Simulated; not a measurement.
# BeSe (F-43m): a series of runs

One crystal, BeSe, is run at these levels: LDA; tasks: single point, equation of state.

Program: an electronic-structure code. These are calculated values, not measurements. Logs are shortened: lines on timing, memory, paths and dates and some standing lists are left out, and cuts for length are marked.

## (1) The crystal as given

Symmetry: F-43m, No. 216, cubic system. Conventional cell: a = 5.070 Å, b = 5.070 Å, c = 5.070 Å, α = 90.00°, β = 90.00°, γ = 90.00°. Around Se (site symmetry -43m) lie 4 Be at 2.20 Å. Be (site symmetry -43m) is surrounded by 4 Se at 2.20 Å.

## (2) Single point, LDA, 15.31 Å³/atom (volume scaled by 0.94)

Contents of input.yaml:

```yaml
crystal:
  lattice:
    - [0.0, 2.4832507856, 2.4832507856]
    - [2.4832507856, 0.0, 2.4832507856]
    - [2.4832507856, 2.4832507856, 0.0]
  atoms:
    - { symbol: Se, position: [0.75, 0.75, 0.75] }
    - { symbol: Be, position: [0.0, 0.0, 0.0] }
kpoints:
  mp_grid: { grid: [9, 9, 9] }
scf:
  occupations: { method: fermi_dirac, width: 0.05 }
hamiltonian:
  xc: lda
  pseudopotentials: { kind: all_electron, lapw: { basis_error: 0.001 } }
output:
  forces: true
  stress: true
  eigenvalues: true
```

Potentials or basis: all-electron LAPW, scalar-relativistic.

On the command line:

```console
dft run input.yaml --threads 1 --pin off --max-ram 3072MiB --backend cpu --events-out ev --progress --plain --runs-dir out
```

Standard output:

```text
Warning: RAYON_NUM_THREADS=1 ignored (pool sized by the plan → 1); use --threads N
LAPW: plane waves up to 8.484 Å⁻¹, error target 1.0e-3 eV per atom; small_component_spin mean_spin; Be in spheres of 0.887 Å, 4 of its electrons in bands, Dirac shells []; Se in spheres of 1.263 Å, 24 of its electrons in bands, Dirac shells [] (how accurate: hamiltonian.pseudopotentials.lapw.basis_error, Limitations)
Engine: dft, aarch64-unknown-linux-gnu
Pseudopotentials: kind: all_electron
Pseudopotential: Se, LAPW, valence charge 24, lapw/all_electron/scalar/gaussian/Se, Koelling and Harmon's equation, gaussian nucleus
Pseudopotential: Be, LAPW, valence charge 4, lapw/all_electron/scalar/gaussian/Be, Koelling and Harmon's equation, gaussian nucleus
Functional definition: SPW92
  exchange = slater_x
  correlation = pw_c
Crystal: 2 atoms, lattice volume = 30.626 Å³
Basis set: ecut = 274.26584391980515 eV, 331 PW (Γ), exchange–correlation at level 2
Bands: 18, of which v1, the nominal top of the filled ones, is band 14 counted from 1 (13 counted from 0)
Symmetry: 24 space group operations
Space group: F-43m (ITA 216), of the structure as read, at distance tolerance 3.1e-5 Å
k-points: 35 of 729 (time reversal used)
Non-local potential: Se, projectors of the file, none
Non-local potential: Be, projectors of the file, none
Initial density: superposition of atomic densities (chi_scale 0.1, normalization cell, long waves kept (reshape's long-wave potential 0.00 eV rms))
Initial wavefunctions: plane waves of lowest kinetic energy (no species holds an atomic orbital)
Functional: x = slater, c = lda
iter 1 solved again at ethr=2.05e-3 eV; its pass at ethr=1.00e-1 eV (dr2=5.73e-1 eV) is discarded
SCF iter   1: F=—  HF=-66439.201228 eV  |F-HF|=—  |Δ(HF+E_count)|=         —  Δρ=3.92e-2  dr2=5.75e-1  ethr=2.05e-3  ⟨swp⟩=2.0  Hψ=4235  notcnv=0
preconditioner: auto → none  [insulator: Δε(μ)=2.649 eV  Ē_g=12.814 eV  σ=0.050 eV  W_gap=1.00  n_scr=14 (ndim 8)  ℏωp=19.0 eV  f_vac=0.000  D(μ)=0.00/eV (n_scr^D=0)  ε∞_Penn≈3.2]
SCF iter   2: F=—  HF=-66439.003225 eV  |F-HF|=—  |Δ(HF+E_count)|=   1.98e-1  Δρ=1.49e-2  dr2=7.85e-2  ethr=2.05e-3  ⟨swp⟩=2.8  Hψ=1930  notcnv=0
iter 3 solved again at ethr=5.77e-7 eV; its pass at ethr=2.80e-4 eV (dr2=1.62e-4 eV) is discarded
SCF iter   3: F=—  HF=-66438.977336 eV  |F-HF|=—  |Δ(HF+E_count)|=   2.59e-2  Δρ=9.90e-4  dr2=1.62e-4  ethr=5.77e-7  ⟨swp⟩=3.0  Hψ=3275  notcnv=0
SCF iter   4: F=—  HF=-66438.977294 eV  |F-HF|=—  |Δ(HF+E_count)|=         —  Δρ=4.38e-4  dr2=8.06e-5  ethr=5.77e-7  ⟨swp⟩=2.8  Hψ=1788  notcnv=0
the basis was enlarged: its passes take 38.8 KiB over the memory plan, 1 of 1 planned eigensolver slots
SCF iter   5: F=—  HF=-66438.977249 eV  |F-HF|=—  |Δ(HF+E_count)|=   4.46e-5  Δρ=4.92e-5  dr2=3.55e-7  ethr=2.88e-7  ⟨swp⟩=2.0  Hψ=1750  notcnv=0
SCF iter   6: F=-66438.977249 eV  HF=-66438.977249 eV  |F-HF|=6.50e-9  |Δ(HF+E_count)|=   1.54e-7  Δρ=1.15e-5  dr2=1.73e-8  ethr=1.27e-9  ⟨swp⟩=2.7  Hψ=1800  notcnv=0
SCF 1 converged in 6 iterations: F = -66438.977249 eV  dr2 = 1.73e-8
SCF converged after 6 iterations
Free energy (F): -66438.977249 eV
Harris-Foulkes:  -66438.977249 eV  (|F-HF|=6.50e-9)
Internal energy: -66438.977249 eV  (E = F + TS)
E sigma→0 (E₀):  -66438.977249 eV
Fermi energy:    9.934491 eV
--- Per-component energies (eV) ---
  E_band       = -1755.205853
  E_kinetic    = 67979.753519
  E_xc         = -2384.488279
  E_electrostatic = -132034.242490  (all electrons and nuclei)
  E_smearing   = -0.000000  (= −TS)
  E_closure    = 0.000000  (closes the sum)
  E_atoms      = -66428.987103  (free atoms, spherical and without spin; not in F)
  Σ components = -66438.977249   (vs F -66438.977249, Δ=0.00e0)
  Basis errors (estimates in eV, not in F): energy 4.9e-4 per atom: plane waves 4.5e-4 (2.7e-4 summed), levels above the bands 5.8e-80, relativity 2.9e-9, radial functions 3.6e-5, core shells 7.5e-11; eigenvalues (radial functions only) 2.0e-6; not estimated: angular momenta, meshes, grids; target (lapw.basis_error) 1.0e-3; muffin-tin radii Be 0.887 Å, Se 1.263 Å
--- Forces (eV/Å), atoms counted from 1 ---
  atom   1  Se     0.00000000    -0.00000000     0.00000000
  atom   2  Be    -0.00000000     0.00000000    -0.00000000
  max |Σ_I F_I| component: 2.78e-17 eV/Å
--- Stress (GPa, compression-positive) ---
        6.581817       0.000000      -0.000000
        0.000000       6.581817       0.000000
       -0.000000       0.000000       6.581817
  P = ⅓ Tr σ = 6.5818 GPa (65.818 kbar)
--- Band table (eV; the first three rows and the last of 35) ---
  k-point 0: bands = ["-197.3996", "-137.4386", "-137.4386", "-137.4386", "-89.2051", "-38.2160", "-38.2160", "-38.2160", "-38.2066", "-38.2066", "-5.7814", "8.7818", "8.7818", "8.7818", "13.7108", "13.7108", "13.7108", "13.7506"]
  k-point 1: bands = ["-197.3996", "-137.4386", "-137.4386", "-137.4386", "-89.2051", "-38.2159", "-38.2159", "-38.2159", "-38.2066", "-38.2066", "-5.6408", "7.5679", "8.5766", "8.5766", "13.5573", "14.0390", "14.0390", "15.1583"]
  k-point 2: bands = ["-197.3996", "-137.4386", "-137.4386", "-137.4386", "-89.2050", "-38.2156", "-38.2155", "-38.2155", "-38.2065", "-38.2065", "-5.2451", "5.4859", "8.1528", "8.1528", "13.5096", "14.6134", "14.6134", "17.2575"]
  k-point 34: bands = ["-197.3996", "-137.4386", "-137.4386", "-137.4386", "-89.2050", "-38.2151", "-38.2146", "-38.2133", "-38.2069", "-38.2059", "-3.6230", "3.7741", "4.4659", "5.2755", "14.5991", "15.5141", "16.4604", "18.2593"]
```

Wall time 8.2 s (1 thread of Arm Neoverse V1, shared host); peak memory 0.24 GiB.

What came out:

```yaml
Free_energy: -66438.9772 eV
Pressure: 6.6 GPa
Band_gap_on_the_k_mesh: 2.33 eV, indirect (least direct gap 4.93 eV)
```

Caveat: an odd mesh through Γ misses points on the zone boundary, where band edges often lie.

## (3) Single point, LDA, 15.64 Å³/atom (volume scaled by 0.96)

input.yaml: that of step 2 with these lines changed.

```diff
@@ -2,5 +2,5 @@
   lattice:
-    - [0.0, 2.4832507856, 2.4832507856]
-    - [2.4832507856, 0.0, 2.4832507856]
-    - [2.4832507856, 2.4832507856, 0.0]
+    - [0.0, 2.5007390434, 2.5007390434]
+    - [2.5007390434, 0.0, 2.5007390434]
+    - [2.5007390434, 2.5007390434, 0.0]
   atoms:
```

Potentials or basis: all-electron LAPW, scalar-relativistic.

On the command line:

```console
dft run input.yaml --threads 1 --pin off --max-ram 3072MiB --backend cpu --events-out ev --progress --plain --runs-dir out
```

It took 8 s on 1 thread of Arm Neoverse V1, shared host; peak memory 0.24 GiB.

Results (log left out):

```
Free energy            : -66438.9994 eV
Pressure               : 4.4 GPa
Band gap on the k mesh : 2.38 eV, indirect (least direct gap 4.80 eV)
```

Caveat: an odd mesh through Γ misses points on the zone boundary, where band edges often lie.

## (4) Single point, LDA, 15.96 Å³/atom (volume scaled by 0.98)

input.yaml: that of step 3 with these lines changed.

```diff
@@ -2,5 +2,5 @@
   lattice:
-    - [0.0, 2.5007390434, 2.5007390434]
-    - [2.5007390434, 0.0, 2.5007390434]
-    - [2.5007390434, 2.5007390434, 0.0]
+    - [0.0, 2.5179860645, 2.5179860645]
+    - [2.5179860645, 0.0, 2.5179860645]
+    - [2.5179860645, 2.5179860645, 0.0]
   atoms:
```

On the command line:

```console
dft run input.yaml --threads 1 --pin off --max-ram 3072MiB --backend cpu --events-out ev --progress --plain --runs-dir out
```

It took 8 s on 1 thread of Arm Neoverse V1, shared host; peak memory 0.24 GiB.

It converged, with:

| Item | Value |
| --- | --- |
| Free energy | -66439.0131 eV |
| Pressure | 2.4 GPa |
| Band gap on the k mesh | 2.43 eV, indirect (least direct gap 4.64 eV) |

Caveat: an odd mesh through Γ misses points on the zone boundary, where band edges often lie.

## (5) Single point, LDA, 16.29 Å³/atom

input.yaml: that of step 4 with these lines changed.

```diff
@@ -2,5 +2,5 @@
   lattice:
-    - [0.0, 2.5179860645, 2.5179860645]
-    - [2.5179860645, 0.0, 2.5179860645]
-    - [2.5179860645, 2.5179860645, 0.0]
+    - [0.0, 2.535, 2.535]
+    - [2.535, 0.0, 2.535]
+    - [2.535, 2.535, 0.0]
   atoms:
```

On the command line:

```console
dft run input.yaml --threads 1 --pin off --max-ram 3072MiB --backend cpu --events-out ev --progress --plain --runs-dir out
```

Run time: 7.4 s. Hardware: 1 thread of Arm Neoverse V1, shared host; peak memory 0.24 GiB.

The run converged. Its results:

| Property | Result |
| --- | --- |
| Free energy | -66439.0190 eV |
| Pressure | 0.6 GPa |
| Band gap on the k mesh | 2.47 eV, indirect (least direct gap 4.49 eV) |

Caveat: an odd mesh through Γ misses points on the zone boundary, where band edges often lie.

## (6) Single point, LDA, 16.62 Å³/atom (volume scaled by 1.02)

input.yaml: that of step 5 with these lines changed.

```diff
@@ -2,5 +2,5 @@
   lattice:
-    - [0.0, 2.535, 2.535]
-    - [2.535, 0.0, 2.535]
-    - [2.535, 2.535, 0.0]
+    - [0.0, 2.5517885687, 2.5517885687]
+    - [2.5517885687, 0.0, 2.5517885687]
+    - [2.5517885687, 2.5517885687, 0.0]
   atoms:
```

Potentials or basis: all-electron LAPW, scalar-relativistic.

On the command line:

```console
dft run input.yaml --threads 1 --pin off --max-ram 3072MiB --backend cpu --events-out ev --progress --plain --runs-dir out
```

It took 7.8 s on 1 thread of Arm Neoverse V1, shared host; peak memory 0.24 GiB.

It converged, with:

- Free energy: -66439.0180 eV
- Pressure: -1.1 GPa
- Band gap on the k mesh: 2.51 eV, indirect (least direct gap 4.34 eV)

Caveat: an odd mesh through Γ misses points on the zone boundary, where band edges often lie.

## (7) Single point, LDA, 16.94 Å³/atom (volume scaled by 1.04)

input.yaml: that of step 6 with these lines changed.

```diff
@@ -2,5 +2,5 @@
   lattice:
-    - [0.0, 2.5517885687, 2.5517885687]
-    - [2.5517885687, 0.0, 2.5517885687]
-    - [2.5517885687, 2.5517885687, 0.0]
+    - [0.0, 2.5683590887, 2.5683590887]
+    - [2.5683590887, 0.0, 2.5683590887]
+    - [2.5683590887, 2.5683590887, 0.0]
   atoms:
```

On the command line:

```console
dft run input.yaml --threads 1 --pin off --max-ram 3072MiB --backend cpu --events-out ev --progress --plain --runs-dir out
```

Run time: 7.8 s. Hardware: 1 thread of Arm Neoverse V1, shared host; peak memory 0.24 GiB.

It converged, with:

| Property | Result |
| --- | --- |
| Free energy | -66439.0105 eV |
| Pressure | -2.6 GPa |
| Band gap on the k mesh | 2.55 eV, indirect (least direct gap 4.19 eV) |

Caveat: an odd mesh through Γ misses points on the zone boundary, where band edges often lie.

## (8) Single point, LDA, 17.27 Å³/atom (volume scaled by 1.06)

input.yaml: that of step 7 with these lines changed.

```diff
@@ -2,5 +2,5 @@
   lattice:
-    - [0.0, 2.5683590887, 2.5683590887]
-    - [2.5683590887, 0.0, 2.5683590887]
-    - [2.5683590887, 2.5683590887, 0.0]
+    - [0.0, 2.5847185048, 2.5847185048]
+    - [2.5847185048, 0.0, 2.5847185048]
+    - [2.5847185048, 2.5847185048, 0.0]
   atoms:
```

On the command line:

```console
dft run input.yaml --threads 1 --pin off --max-ram 3072MiB --backend cpu --events-out ev --progress --plain --runs-dir out
```

Wall time 7.8 s (1 thread of Arm Neoverse V1, shared host); peak memory 0.24 GiB.

Results (log left out):

```
Free energy            : -66438.9973 eV
Pressure               : -3.9 GPa
Band gap on the k mesh : 2.59 eV, indirect (least direct gap 4.06 eV)
```

Caveat: an odd mesh through Γ misses points on the zone boundary, where band edges often lie.

## (9) Equation of state, LDA

Potentials or basis: all-electron LAPW, scalar-relativistic.

No new run: the results of the series are fitted here.

Results:

```
Equilibrium volume                      : 16.40 Å³/atom
Bulk modulus                            : 84 GPa
Pressure derivative of the bulk modulus : 3.9
```

Energy against volume, from the lowest point:
| volume (Å³/atom) | energy (meV/atom) |
| --- | --- |
| 15.313 | 20.89 |
| 15.639 | 9.79 |
| 15.965 | 2.96 |
| 16.290 | 0.00 |
| 16.616 | 0.54 |
| 16.942 | 4.26 |
| 17.268 | 10.87 |
